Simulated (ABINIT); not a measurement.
CaGaSiH:

```
Ga Ca Si H
1.0
     4.09110    0.00000    0.00000
    -2.04555    3.54300    0.00000
     0.00000    0.00000    4.76280
Ga Ca Si H
1 1 1 1
Direct
  0.00000 0.00000 0.55680
  0.33333 0.66667 0.00000
  0.66667 0.33333 0.43370
  0.00000 0.00000 0.92500
```

| Item | Value |
| --- | --- |
| Program | ABINIT 10.8.3 (patched build) |
| Task | single point |
| Functional | PBE |
| Potentials or basis | JTH PAW PBE v2.0 |
| Cutoff | 680 eV |
| k mesh | 8 × 8 × 6 |
| Occupations | fermi-dirac, width 0.05 eV |
| Spin | no spin polarisation |

On this cell: pressure 0.1 GPa; largest force 0.038 eV/Å; band gap on the k mesh 0.27 eV, indirect (least direct gap 1.33 eV).

The same run follows on a disturbed copy (atoms moved at random, drawn with an rms of 0.05 Å):

```
CELL_PARAMETERS angstrom
4.09110 0.00000 0.00000
-2.04555 3.54300 0.00000
0.00000 0.00000 4.76280
ATOMIC_POSITIONS crystal
Ga 0.00714 0.00412 0.55962
Ca 0.34260 0.67397 0.99600
Si 0.65868 0.33559 0.43000
H 0.00047 0.00640 0.91890
```

Question: What changes?

Answer: The energy moves by +5.8 meV/atom; pressure 0.3 GPa; largest force 0.573 eV/Å; band gap on the k mesh 0.32 eV, indirect (least direct gap 1.31 eV).

Forces on the atoms (eV/Å):
```
Ga  -0.482 -0.069 -0.303
Ca  -0.069 -0.026  0.057
Si   0.535  0.105  0.019
H    0.016 -0.009  0.227
```

Stress tensor (GPa, compression positive):
```
 0.30  0.71 -0.50
 0.71 -0.07 -0.14
-0.50 -0.14  0.66
```

A k mesh can miss the band edges.

Of two timed runs behind this (PBE single point; inputs of 4 atoms), the shorter took 2.2 min of wall time and the longer 8.2 min, on one thread of Arm Neoverse V1. Launch command: `abinit run.abi > log 2>&1`. The hosts were shared with other jobs, which can slow a run.
